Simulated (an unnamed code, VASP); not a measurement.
Two plane-wave programs on BeSe

```
Be Se
1.0
     0.00000    2.25854    3.19358
     2.25854    0.00000    3.19358
     2.25854    2.25854    0.00000
Be Se
1 1
Direct
  0.00000 0.00000 0.00000
  0.75000 0.75000 0.75000
```

Alike in both runs: task single point; functional PBE; k mesh 8 × 8 × 8; occupations gaussian, width 0.05 eV; no spin polarisation.

```csv
,VASP,unnamed code
version,VASP 6.6.1,unnamed code
potentials or method,"VASP PAW PBE potentials, release 64 (Be, Se)","scalar-relativistic, plane waves, PAW"
plane-wave cutoff (eV),520,420
valence electrons in the cell,8,18
```

The unnamed code gave:

- gap on the k mesh at the Fermi level (eV): 0.56
- least direct gap on the mesh (eV): 0.88
- pressure (GPa): 5.9
- largest component of the traceless stress (GPa): 31.01

Q: Estimate VASP's values.

A: gap on the k mesh at the Fermi level (eV): 0.54; least direct gap on the mesh (eV): 0.87; pressure (GPa): 6.1; largest component of the traceless stress (GPa): 30.94.

The two sets of potentials don't hold the same shells in valence.

A k mesh can miss the band edges. A hybrid or GW would open this gap; PBE tends to underestimate it.

Cost of the runs:

|  | VASP | unnamed code |
| --- | --- | --- |
| wall time | not given | 2 s |
| run on | 1 core | 1 thread |
| processor | AMD EPYC 9R45 (Zen 5) | not recorded |
| launch command | `mpirun -np 1 vasp_std > vasp.out` | `dft run input.yaml --threads 1 --pin off --max-ram 1228MiB --backend cpu --events-out ev --progress --plain --runs-dir out` |

Each run was timed once on a host shared with other jobs, which can slow it. A time includes anything else that the run computed. The unnamed code was a development build.
